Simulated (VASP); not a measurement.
WN2: equation of state with PBE

The system is WN2.

```
W N
1.0
     1.44500    0.83427    5.46667
    -1.44500    0.83427    5.46667
     0.00000   -1.66854    5.46667
W N
1 2
Direct
  0.00000 0.00000 0.00000
  0.82300 0.82300 0.82300
  0.17700 0.17700 0.17700
```

```
Program                : VASP 6.6.1
Task                   : equation of state
Functional             : PBE
Potentials or basis    : VASP PAW PBE potentials, release 64 (W_sv, N)
Cutoff                 : 520 eV
k mesh                 : 11 × 11 × 11
Occupations            : fermi-dirac, width 0.05 eV
Spin                   : no spin polarisation
Further INCAR settings : ALGO = Normal; EDIFF = 1e-07; NBANDS = 19
```

```json
{
 "Equilibrium volume": "11.52 Å³/atom (rough: see the caveat)",
 "Bulk modulus at fixed shape and positions": "184 GPa (rough)"
}
```

Energy against volume, from the lowest point:
```tsv
volume (Å³/atom)	energy (meV/atom)
12.390	0.00
12.653	21.25
12.917	46.72
13.180	75.98
13.444	108.61
13.708	144.24
13.971	182.53
```

All runs of the series together: 26 min on 1 thread of Intel(R) Xeon(R) Platinum 8559C (Emerald Rapids), on a shared host.

Caveat: the minimum lies near or beyond the end of the volumes run; the cell was scaled at fixed shape and fractional positions, which overstates the stiffness of a crystal with free parameters, most of all of layers and chains. The run has no spin-orbit coupling, so splittings on W are missing.
